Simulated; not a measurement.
**NbMoW: what changed settings do**

The reference input for the program (plane-wave DFT with PAW):

```yaml
crystal:
  lattice:
    - [0.0, 2.27316204, 6.80817098]
    - [1.60428321, 0.0, 6.80817098]
    - [1.60428321, 2.27316204, 0.0]
  atoms:
    - { symbol: Nb, position: [0.66632246, 0.66632246, 0.33367754] }
    - { symbol: Mo, position: [0.99674895, 0.99674895, 0.00325105] }
    - { symbol: W, position: [0.33692958, 0.33692958, 0.66307042] }
basis:
  ecutwfc: 420
kpoints:
  mp_grid: { grid: [6, 6, 6] }
hamiltonian:
  xc: pbe
scf:
  occupations: { method: gaussian, width: 0.1 }
output:
  forces: true
  stress: true
  eigenvalues: true
```

Command:

```bash
dft run input.yaml --threads 1 --pin off --max-ram 1331MiB --backend cpu --events-out ev --progress --plain --runs-dir out
```

The run converges in 6 SCF iterations on 46 irreducible k-points: pressure 0.32 GPa, largest force 0.158 eV/Å, no gap.

Settings here are deliberately varied, not converged. Each trial's input is given as a difference from the reference's; energies are extrapolated to zero smearing where there is one, and pressure is positive in compression. Charged cells sit in a uniform background, and their pressures hang on that convention.

**Question.** Trial 1:

```diff
 kpoints:
-  mp_grid: { grid: [6, 6, 6] }
+  mp_grid: { grid: [2, 5, 1], shift: [0.25, 0.25, 0.25] }
 hamiltonian:
+  hubbard: { sites: [{ species: Nb, l: d, u: 5.2, j: 0.78 }] }
 scf:
+  convergence: { dr2_threshold: "1e-11 eV" }
```

What happens?

**Answer.** The run converges in 26 SCF iterations on 10 irreducible k-points: pressure 10.87 GPa, largest force 0.220 eV/Å, no gap. It warns that the count of filled bands differs between k-points; that the mesh lowers the symmetry. Under a U the state reached may not be the lowest.

**Question.** Trial 2:

```diff
 basis:
-  ecutwfc: 420
+  ecutwfc: 390
 kpoints:
-  mp_grid: { grid: [6, 6, 6] }
+  mp_grid: { grid: [2, 2, 2] }
+magnetization:
+  spin_polarized: true
+  initial_magnetization: 0.0
```

How does this run end?

**Answer.** The run converges in 13 SCF iterations on 5 irreducible k-points: energy 273 meV per atom below the reference, pressure -10.25 GPa, largest force 0.810 eV/Å, no gap, cell moment 0.00 μB. It warns that the cutoff lies under the recommended one, 420 eV for these potentials; that no starting moments were given.

**Question.** Trial 3:

```diff
 hamiltonian:
+  dispersion: d3bj
```

What happens?

**Answer.** The run converges in 6 SCF iterations on 46 irreducible k-points: pressure -6.89 GPa, largest force 0.160 eV/Å, no gap.

**Question.** Trial 4:

```diff
 basis:
-  ecutwfc: 420
+  ecutwfc: 280
 hamiltonian:
-  xc: pbe
+  xc: revpbe
```

How does this run end?

**Answer.** The run converges in 6 SCF iterations on 46 irreducible k-points: pressure 2.81 GPa, largest force 0.190 eV/Å, no gap. It warns that the cutoff lies under the recommended one, 420 eV for these potentials. Forces of revPBE on these PAW sets can be off by 10 %.

**Question.** Trial 5:

```diff
 kpoints:
-  mp_grid: { grid: [6, 6, 6] }
+  mp_grid: { kspacing: 0.58 }
 output:
+  dos: { projected: true }
```

How does this run end?

**Answer.** The run converges in 6 SCF iterations on 27 irreducible k-points: energy 4.38 meV per atom above the reference, pressure -0.57 GPa, largest force 0.162 eV/Å, no gap.

**Question.** Trial 6:

```diff
 crystal:
   lattice:
-    - [0.0, 2.27316204, 6.80817098]
-    - [1.60428321, 0.0, 6.80817098]
-    - [1.60428321, 2.27316204, 0.0]
+    - [0.0, 2.0798881709, 6.229311434]
+    - [1.4678802534, 0.0, 6.229311434]
+    - [1.4678802534, 2.0798881709, 0.0]
 basis:
-  ecutwfc: 420
+  ecutwfc: -300
 scf:
+  mixing: { ndim: 12 }
+  max_iter: 57
```

What does the program give?

**Answer.** The program refuses the input:

```text
Error: invalid value for `basis.ecutwfc`: must be finite and > 0; got -300 eV
```

Next try, with these keys changed back:

```diff
 basis:
-  ecutwfc: -300
+  ecutwfc: 420
```

The run converges in 7 SCF iterations on 46 irreducible k-points: energy 1.08 eV per atom above the reference, pressure 111 GPa, largest force 1.477 eV/Å, no gap.

**Question.** Trial 7:

```diff
+total_charge: -0.1
 kpoints:
-  mp_grid: { grid: [6, 6, 6] }
+  mp_grid: { kspacing: 1.2 }
+  band_path: { path: [[0, 0, 0], [0.5, 0, 0], [0.5, 0.5, 0.5]], npoints: 4 }
 scf:
+  eigensolver: { real_solve: false }
+  max_iter: 91
```

How does this run end?

**Answer.** The run converges in 8 SCF iterations on 8 irreducible k-points: pressure 1.03 GPa (with the neutralising background of the charged cell), largest force 0.115 eV/Å, no gap.

**Question.** Trial 8:

```diff
 crystal:
   lattice:
-    - [0.0, 2.27316204, 6.80817098]
-    - [1.60428321, 0.0, 6.80817098]
-    - [1.60428321, 2.27316204, 0.0]
+    - [0.0, 2.4745351763, 7.411288012]
+    - [1.7464022212, 0.0, 7.411288012]
+    - [1.7464022212, 2.4745351763, 0.0]
 basis:
+  ecutrho_ratio: 2
+  precision: mixed
 kpoints:
-  mp_grid: { grid: [6, 6, 6] }
+  mp_grid: { kspacing: 1.1 }
 scf:
+  max_iter: 60
```

What does the program give?

**Answer.** The program refuses the input:

```text
Error: YAML parse error: error: line 13 column 14: unknown variant `mixed`, expected one of auto, f64
```

Next try, with these keys changed back:

```diff
 basis:
-  precision: mixed
```

The run converges in 7 SCF iterations on 8 irreducible k-points: energy 673 meV per atom above the reference, pressure -35.45 GPa, largest force 0.585 eV/Å, no gap. It warns that the density cutoff lies under the recommended one.

**Question.** Trial 9:

```diff
 basis:
-  ecutwfc: 420
+  ecutwfc: 280
 kpoints:
-  mp_grid: { grid: [6, 6, 6] }
+  mp_grid: { grid: [4, 7, 2] }
 scf:
-  occupations: { method: gaussian, width: 0.1 }
+  occupations: { method: cold, width: 0.22 }
```

What happens?

**Answer.** The run converges in 7 SCF iterations on 30 irreducible k-points: energy 200 meV per atom below the reference, pressure -5.28 GPa, largest force 0.380 eV/Å, no gap. It warns that the cutoff lies under the recommended one, 420 eV for these potentials; that the mesh lowers the symmetry.

**Question.** Trial 10:

```diff
 basis:
-  ecutwfc: 420
+  ecutwfc: "49 Ry"
 kpoints:
-  mp_grid: { grid: [6, 6, 6] }
+  mp_grid: { kspacing: 0.82 }
 hamiltonian:
-  xc: pbe
+  xc: lda
 scf:
-  occupations: { method: gaussian, width: 0.1 }
+  occupations: { method: tetrahedron_uncorrected }
+  n_extra_bands: 0
+  max_iter: 92
```

How does this run end?

**Answer.** The program refuses the input:

```text
Error: inconsistent input (scf.n_extra_bands, scf.occupations.method): n_bands = 21 leaves no empty band above the 21 bands per channel that the deck's 41 electrons occupy, and the occupations search for the Fermi level (a smearing at a finite width, or tetrahedra): a level found among occupied bands alone can fill a metal as an insulator …
```

Next try, with these keys changed back:

```diff
 scf:
-  n_extra_bands: 0
```

The run converges in 8 SCF iterations on 8 irreducible k-points: pressure -8.95 GPa, largest force 0.105 eV/Å, no gap. It warns that the printed bands weren't solved further after the SCF.

**Question.** Trial 11 (volume scaled):

```diff
 crystal:
   lattice:
-    - [0.0, 2.27316204, 6.80817098]
-    - [1.60428321, 0.0, 6.80817098]
-    - [1.60428321, 2.27316204, 0.0]
+    - [0.0, 2.5609970265, 7.6702431805]
+    - [1.8074226378, 0.0, 7.6702431805]
+    - [1.8074226378, 2.5609970265, 0.0]
 basis:
-  ecutwfc: 420
+  ecutwfc: "12 Ha"
 kpoints:
+  band_path: { path: [[0, 0, 0], [0.5, 0, 0], [0.5, 0.5, 0.5]], npoints: 8 }
 scf:
-  occupations: { method: gaussian, width: 0.1 }
+  occupations: { method: fermi_dirac }
```

How does this run end?

**Answer.** The run converges in 6 SCF iterations on 46 irreducible k-points: energy 1.23 eV per atom above the reference, pressure -40.13 GPa, largest force 0.527 eV/Å, no gap. It warns that the cutoff lies under the recommended one, 420 eV for these potentials.

**Question.** Trial 12:

```diff
 kpoints:
-  mp_grid: { grid: [6, 6, 6] }
+  mp_grid: { grid: [2, 2, 2] }
```

How does this run end?

**Answer.** The run converges in 9 SCF iterations on 5 irreducible k-points: energy 274 meV per atom below the reference, pressure -10.27 GPa, largest force 0.810 eV/Å, no gap.

Wall time of the runs with 3 atoms in the input, where recorded: LDA single point, 6.5 s; revPBE single point, 8.8 s; PBE single point (9 runs), 3.8 to 17 s each; PBE+D3(BJ) single point, 11 s; PBE+U single point, 17 s. They ran on one thread (processor not recorded). This isn't a like-for-like benchmark. The program was a development build.
